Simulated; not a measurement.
**LaMgNi4 with hamiltonian.xc changed**

Computed with a plane-wave PAW code (scalar-relativistic, PAW set soft_2): PBE, no spin polarisation, 420 eV cutoff, k-mesh 8×8×8. These are the settings of the reference run.

Cell:

```yaml
crystal:
  lattice:
    - [0.00000, 3.57265, 3.57265]
    - [3.57265, 0.00000, 3.57265]
    - [3.57265, 3.57265, 0.00000]
  atoms:
    - { symbol: La, position: [0.00000, 0.00000, 0.00000] }
    - { symbol: Mg, position: [0.75000, 0.75000, 0.75000] }
    - { symbol: Ni, position: [0.37674, 0.86978, 0.37674] }
    - { symbol: Ni, position: [0.37674, 0.37674, 0.37674] }
    - { symbol: Ni, position: [0.37674, 0.37674, 0.86978] }
    - { symbol: Ni, position: [0.86978, 0.37674, 0.37674] }
```

The reference run of this cell is solved again as a single point with these keys changed:

| key | reference run | changed run |
| --- | --- | --- |
| hamiltonian.xc | pbe | pbesol |

How far do the results move?



| quantity | reference run | changed run |
| --- | --- | --- |
| pressure (GPa) | 0.0 | -5.6 |
| largest force (eV/Å) | 0.00 | 0.01 |
| gap on the mesh (eV) | 0.00 | 0.00 |

The Hamiltonian isn't the same, so energies aren't compared. It took 8 iterations from the trained starting density.

Caveats: the reference run: a metal with Cr, Mn, Fe, Co or Ni was run without spin, and may be magnetic; a single point, atoms not relaxed again.

Timing: of two timed runs behind this (inputs of 6 atoms), the shorter needed 2.9 s of wall time and the longer 15 s, on 8 threads of Intel Xeon Platinum 8259CL (Skylake/Cascade Lake). For example: PBE cell relaxation, 15 s. Launch command: `dft run input.yaml --threads 8 --pin off --max-ram 14336MiB --backend cpu --events-out ev --progress --plain --runs-dir out`. The hosts were shared with other jobs. The program was a development build.
